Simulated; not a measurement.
The system is Na3N.

```
Na N
1.0
     4.48495    0.00000    0.00000
    -2.24248    3.88408    0.00000
     0.00000    0.00000    4.75924
Na N
3 1
Direct
  0.00000 0.00000 0.50000
  0.66667 0.33333 0.00000
  0.33333 0.66667 0.00000
  0.00000 0.00000 0.00000
```

The cell comes from a database or a generator and needn't be the stable form of this composition.

```yaml
Program: an electronic-structure code
Task: single point
Functional: PBE
Potentials_or_basis: built-in PAW
Cutoff: "420 eV (not typed: the program's choice for these potentials)"
k_mesh: 7 × 7 × 6
Occupations: fermi-dirac, width 0.05 eV
Spin: no spin polarisation
```

On this cell: pressure -0.1 GPa; largest force under 0.003 eV/Å; band gap on the k mesh none (metal or under the smearing width).

The same run follows on a disturbed copy (atoms moved at random, drawn with an rms of 0.05 Å):

```
Na N
1.0
     4.48495    0.00000    0.00000
    -2.24248    3.88408    0.00000
     0.00000    0.00000    4.75924
Na N
3 1
Direct
  0.01302 0.00718 0.50450
  0.66122 0.33405 0.00307
  0.33143 0.66521 0.99961
  0.00952 0.00796 0.00788
```

**Question.** What changes?

**Answer.** The energy (extrapolated to zero smearing) moves by +1.6 meV/atom; pressure -0.1 GPa; largest force 0.147 eV/Å; band gap on the k mesh none (metal or under the smearing width).

Forces on the atoms (eV/Å):
```
Na  -0.051 -0.022  0.030
Na   0.121  0.020  0.047
Na  -0.006  0.063  0.040
N   -0.064 -0.061 -0.117
```

Stress tensor (GPa, compression positive):
```
-0.03 -0.12  0.00
-0.12 -0.15  0.00
 0.00  0.00 -0.06
```

Of two timed runs behind this (PBE single point; inputs of 4 atoms), the shorter took 1.3 s of wall time and the longer 9.4 s, on 2 threads of Arm Neoverse V1. Launch command: `dft run input.yaml --threads 2 --pin off --max-ram 5120MiB --backend cpu --events-out ev --progress --plain --runs-dir out`. The hosts were shared, and the program was a development build.
